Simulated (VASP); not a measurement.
The system is LaP.

```
La P
1.0
     0.00000    3.01250    3.01250
     3.01250    0.00000    3.01250
     3.01250    3.01250    0.00000
La P
1 1
Direct
  0.00000 0.00000 0.00000
  0.50000 0.50000 0.50000
```

- Program: VASP 6.6.1
- Task: single point
- Functional: PBEsol
- Potentials or basis: VASP PAW PBE potentials, release 64 (La, P)
- Cutoff: 520 eV
- k mesh: 8 × 8 × 8
- Occupations: fermi-dirac, width 0.05 eV
- Spin: no spin polarisation

On this cell: pressure -1.8 GPa; largest force zero by symmetry; band gap on the k mesh none (metal or under the smearing width).

The same run follows on a disturbed copy (atoms moved at random, drawn with an rms of 0.05 Å):

```
La P
1.0
     0.00000    3.01250    3.01250
     3.01250    0.00000    3.01250
     3.01250    3.01250    0.00000
La P
1 1
Direct
  0.01133 0.99369 0.99740
  0.48701 0.49990 0.50433
```

What does the disturbed cell give?

The energy (extrapolated to zero smearing) moves by +3.8 meV/atom; pressure -1.7 GPa; largest force 0.199 eV/Å; band gap on the k mesh none (metal or under the smearing width).

Forces in eV/Å, atoms in the order of the input:
```
La   0.091 -0.122 -0.128
P   -0.091  0.122  0.128
```

Stress tensor (GPa, compression positive):
```
-1.74  0.06  0.06
 0.06 -1.64 -0.07
 0.06 -0.07 -1.62
```

Caveats: the PAW data sets were made with another functional, which shifts forces and pressure a little.

Of two timed runs behind this (PBEsol single point; inputs of 2 atoms), the shorter took 37 s of wall time and the longer 3.8 min, on one MPI rank of AMD EPYC 7R13 (Zen 3). Launch command: `mpirun -np 1 vasp_std > vasp.out`. The hosts were shared, so the times are rough.
